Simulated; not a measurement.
Input, command and steps of a relaxation.

```yaml
crystal:
  lattice:
    - [-2.2385, 2.2385, 3.675]
    - [2.2385, -2.2385, 3.675]
    - [2.2385, 2.2385, -3.675]
  atoms:
    - { symbol: Cs, position: [0.0, 0.0, 0.0] }
    - { symbol: O, position: [0.4189, 0.4189, 0.0], spin: 0.34 }
    - { symbol: O, position: [0.5811, 0.5811, 0.0], spin: 0.34 }
basis:
  ecutwfc: 420
kpoints:
  mp_grid: { grid: [14, 14, 14] }
hamiltonian:
  xc: pbesol
scf:
  occupations: { method: gaussian, width: 0.1 }
output:
  forces: true
  stress: true
  eigenvalues: true
  populations: true
magnetization:
  spin_polarized: true
relax:
  adjacent_minimum: "off"
  f_tol: 0.01
  max_steps: 40
```

```bash
dft run input.yaml --threads 1 --pin off --max-ram 2560MiB --backend cpu --events-out ev --progress --plain --runs-dir out
```

These are results of DFT PBEsol, scalar-relativistic, plane waves, PAW, not measurements.

Of 5 frames 5 are shown, positions in Å and forces in eV/Å; the SCF threshold varies from step to step.

```xyz
3
Lattice="-2.2385 2.2385 3.6750 2.2385 -2.2385 3.6750 2.2385 2.2385 -3.6750" Properties=species:S:1:pos:R:3:forces:R:3 pbc="T T T" step=1 free_energy_over_end_meV_per_atom=172.22
Cs    0.0000    0.0000    0.0000    0.0000    0.0000    0.0000
O     0.0000    0.0000    3.0789    0.0000    0.0000   -8.6272
O     0.0000    0.0000    4.2711    0.0000    0.0000    8.6272
3
Lattice="-2.2385 2.2385 3.6750 2.2385 -2.2385 3.6750 2.2385 2.2385 -3.6750" Properties=species:S:1:pos:R:3:forces:R:3 pbc="T T T" step=2 free_energy_over_end_meV_per_atom=24.41
Cs    0.0000    0.0000    0.0000    0.0000    0.0000    0.0000
O     0.0000    0.0000    3.0383    0.0000    0.0000   -2.7436
O     0.0000    0.0000    4.3117    0.0000    0.0000    2.7436
3
Lattice="-2.2385 2.2385 3.6750 2.2385 -2.2385 3.6750 2.2385 2.2385 -3.6750" Properties=species:S:1:pos:R:3:forces:R:3 pbc="T T T" step=3 free_energy_over_end_meV_per_atom=1.44
Cs    0.0000    0.0000    0.0000    0.0000    0.0000    0.0000
O     0.0000    0.0000    3.0173    0.0000    0.0000   -0.6127
O     0.0000    0.0000    4.3327    0.0000    0.0000    0.6127
3
Lattice="-2.2385 2.2385 3.6750 2.2385 -2.2385 3.6750 2.2385 2.2385 -3.6750" Properties=species:S:1:pos:R:3:forces:R:3 pbc="T T T" step=4 free_energy_over_end_meV_per_atom=0.01
Cs    0.0000    0.0000    0.0000    0.0000    0.0000    0.0000
O     0.0000    0.0000    3.0106    0.0000    0.0000   -0.0392
O     0.0000    0.0000    4.3394    0.0000    0.0000    0.0392
3
Lattice="-2.2385 2.2385 3.6750 2.2385 -2.2385 3.6750 2.2385 2.2385 -3.6750" Properties=species:S:1:pos:R:3:forces:R:3 pbc="T T T" step=5 free_energy_over_end_meV_per_atom=0.00
Cs    0.0000    0.0000    0.0000    0.0000    0.0000    0.0000
O     0.0000    0.0000    3.0101    0.0000    0.0000   -0.0004
O     0.0000    0.0000    4.3399    0.0000    0.0000    0.0004
```

Time: 3.6 min on 1 thread of Arm Neoverse V1 (shared host), peak memory 0.71 GiB.

Spin-orbit coupling is left out, which matters for the bands of heavy elements.